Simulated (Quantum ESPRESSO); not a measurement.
# AlAs under changes of volume

One of the cells (22.675 Å³/atom); the others are scaled copies at fixed shape and fractional positions:

```
As Al
1.0
     0.00000    2.83040    2.83040
     2.83040    0.00000    2.83040
     2.83040    2.83040    0.00000
As Al
1 1
Direct
  0.75000 0.75000 0.75000
  0.00000 0.00000 0.00000
```

```yaml
Program: Quantum ESPRESSO 7.5
Functional: WC
Potentials_or_basis: PseudoDojo 0.4.1 SR PBE standard
Cutoff: 1143 eV
Density_cutoff: 4572 eV
k_mesh: 8 × 8 × 8
Occupations: fermi-dirac, width 0.05 eV
Spin: no spin polarisation
```

| volume (Å³/atom) | energy over the lowest point (meV/atom) | pressure (GPa) | gap on the mesh (eV) |
| --- | --- | --- | --- |
| 21.314 | ? | ? | ? |
| 21.768 | 13.27 | 4.1 | 1.26 |
| 22.221 | 4.27 | 2.3 | 1.29 |
| 22.675 | 0.00 | 0.7 | 1.33 |
| 23.128 | 0.00 | -0.7 | 1.36 |
| 23.582 | 3.84 | -2.0 | 1.39 |
| 24.035 | 11.14 | -3.2 | 1.42 |

Question: What does the run at 21.314 Å³/atom give?

Answer: Energy over the lowest point 27.52 meV/atom; pressure 6.0 GPa; gap on the mesh 1.22 eV.

Worked out: A Birch-Murnaghan fit of order 3 (a polynomial in V^(-2/3)) to the other rows has its minimum at 22.90 Å³/atom with B0 = V·E''(V) = 72 GPa and B' = 4.3. It gives 27.56 meV/atom at 21.314 Å³/atom, against the run's 27.52, and -dE/dV = 6.0 GPa, against 6.0. A straight line through the other rows of the gap, of slope 1.63 eV per unit of ln V, extrapolates to 1.23 eV, against the run's 1.22.

Energies are extrapolated to zero smearing.

Caveats: the potentials were made for another functional, which shifts forces and pressure.

A mesh can miss the band edges. Spin-orbit coupling on As is left out.

Run times: 7 timed runs behind this (WC single point; inputs of 2 atoms) needed 25 to 29 s of wall time each (median 25 s), on one thread of Arm Neoverse V2. Launch command: `OMP_NUM_THREADS=1 pw.x -in pw.in > pw.out`. The hosts were shared with other jobs.
